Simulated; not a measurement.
# CaCl2 (P4_2/mnm): equation of state

How stiff is CaCl2 in PBEsol, and what volume does it want? The cell is scaled to several volumes.

All numbers are computed with an electronic-structure code; they aren't measurements. Logs are shortened: lines on timing, memory, paths and dates and some standing lists are left out, and cuts for length are marked.

### Step 1. The crystal as given

It takes space group P4_2/mnm (No. 136, tetragonal). Conventional cell: a = 6.405 Å, b = 6.405 Å, c = 4.184 Å, α = 90.00°, β = 90.00°, γ = 90.00°. Around Ca (site symmetry mmm) lie 6 Cl at 2.75 Å. Cl (site symmetry m2m) is surrounded by 3 Ca at 2.75 Å.

The cell comes from a database or a generator and needn't be the stable form of this composition.

### Step 2. Equation of state, PBEsol

Potentials or basis: all-electron LAPW, scalar-relativistic.

This step only gathers the single runs of the series.

Results:

```yaml
Equilibrium_volume: 27.72 Å³/atom
Bulk_modulus_at_fixed_shape_and_positions: 36 GPa
Pressure_derivative_of_the_bulk_modulus: 4.5
```

Energy against volume, from the lowest point:
| volume (Å³/atom) | energy (meV/atom) |
| --- | --- |
| 26.895 | 2.69 |
| 27.467 | 0.00 |
| 28.040 | 0.14 |
| 28.612 | 2.81 |
| 29.184 | 7.73 |
| 29.756 | 14.67 |
| 30.328 | 23.41 |

Caveat: the cell was scaled at fixed shape and fractional positions, which overstates the stiffness of a crystal with free parameters, most of all of layers and chains.

The PBEsol equation of state behind this (6 atoms in its input) took 86 s on 4 threads of AMD EPYC 7R43 (Zen 3). The host was shared with other jobs. The program was a development build.
